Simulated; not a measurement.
## CdRh₂O₄ — field gradients at the nuclei

The cell is a computed structure from the Materials Project (it need not be an observed phase), taken as it stands.

Space group Fd-3m:1 (No. 227); a = 8.8123 Å.

| site | Wyckoff | site symmetry | x | y | z |
| --- | --- | --- | --- | --- | --- |
| Cd | 8a | -43m | 0.7500 | 0.7500 | 0.2500 |
| Rh | 16d | .-3m | 0.3750 | 0.3750 | 0.6250 |
| O | 32e | .3m | 0.6431 | 0.6431 | 0.8569 |

One atom of each set is listed; the run and its k-mesh use a cell of 14 atoms with edges of 6.23, 6.23, 6.23 Å.

The numbers come from a DFT calculation (r2SCAN, plane waves and PAW, scalar-relativistic, 500 eV cutoff, Γ-centred 5×5×5 k-points, Fermi–Dirac smearing 0.02 eV).

C_Q = eQV_zz/h, which is 24.18 MHz for Q = 1 b and V_zz = 10²¹ V/m²; η = (V_xx − V_yy)/V_zz.

¹⁷O: I = 5/2, Q = -25.58 mb. Q values from Pyykkö, Mol. Phys. 116, 1328 (2018).

```
site  atoms                     first shell  V_zz (10²¹ V/m²)     η  C_Q (MHz)
  Cd      2                   4 O at 2.18 Å              0.00     –          –
  Rh      4                   6 O at 2.06 Å             -1.49  0.00          –
   O      8  3 Rh at 2.06 Å, 1 Cd at 2.18 Å             -1.11  0.00      0.687
```

An axis of threefold or higher order runs through Rh and O, so V_zz lies along it and η is zero. Cd sits on a cubic site, where every gradient vanishes.

Cd, Rh have no stable isotope with a ground-state quadrupole moment in the table, so no C_Q is given.

Without spin–orbit coupling (the program notes it for Cd and Rh) the gradients can shift by some per cent, and by up to a factor of two, as the program warns. With these PAW files V_zz is typically within 2 to 3 % of all-electron values, but misses above 10 % occur on Rh.

Cost: the run behind this (14 atoms in its input) needed 37 s on one thread of AMD EPYC 7R13 (Zen 3). Launch command: `dft run input.yaml --threads 1 --pin off --max-ram 2560MiB --backend cpu --events-out ev --progress --plain --runs-dir out`. The host was shared with other jobs. The program was a development build.
